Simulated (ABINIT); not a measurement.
A run of ABINIT 10.8.3 (patched build) is set up as follows.

run.abi

```
pp_dirpath "./"
pseudos "Bi.upf, O.upf"

acell 7.3387894634 7.3387894634 7.3387894634
rprim
     0.5149705604     0.2973183917     0.8039944626
    -0.5149705604     0.2973183917     0.8039944626
     0.0000000000    -0.5946367834     0.8039944626
ntypat 2
znucl 83 8
natom 2
typat 1 2
xred
     0.0072720000     0.0072720000     0.0072720000
     0.2677280000     0.2677280000     0.2677280000

ecut 42.0

kptopt 1
ngkpt 6 6 6
nshiftk 1
shiftk 0.0 0.0 0.0

ixc 7

nband 19
occopt 3
tsmear 0.05 eV

nstep 100
tolvrs 1.0e-10

iomode 3
prtwf 0
prteig 0
prtebands 0
prtvol 2
prtden 1
prtvha 1
prtvclmb 1
prtpot 1
prtelf 1
```

Potentials or basis: PseudoDojo NC SR LDA v0.4 stringent.

Launch:

```bash
$ mpirun --bind-to none -np 4 abinit run.abi > log 2>&1
```

Problem. What does it give for the largest force?

Solution. 0.080 eV/Å.

Problem. Predict the pressure.

Solution. -5.3 GPa.

Forces in eV/Å, atoms in the order of the input:
```
Bi   0.000  0.000  0.080
O    0.000  0.000 -0.080
```

Caveat: an odd number of electrons without spin polarisation forces a metal; a magnetic or distorted state may lie lower.

Cost: the LDA single point behind this (2 atoms in its input) took 37 s (wall time) on 4 MPI ranks of Intel Xeon 6975P-C (Granite Rapids). The host was shared, so the time is rough.
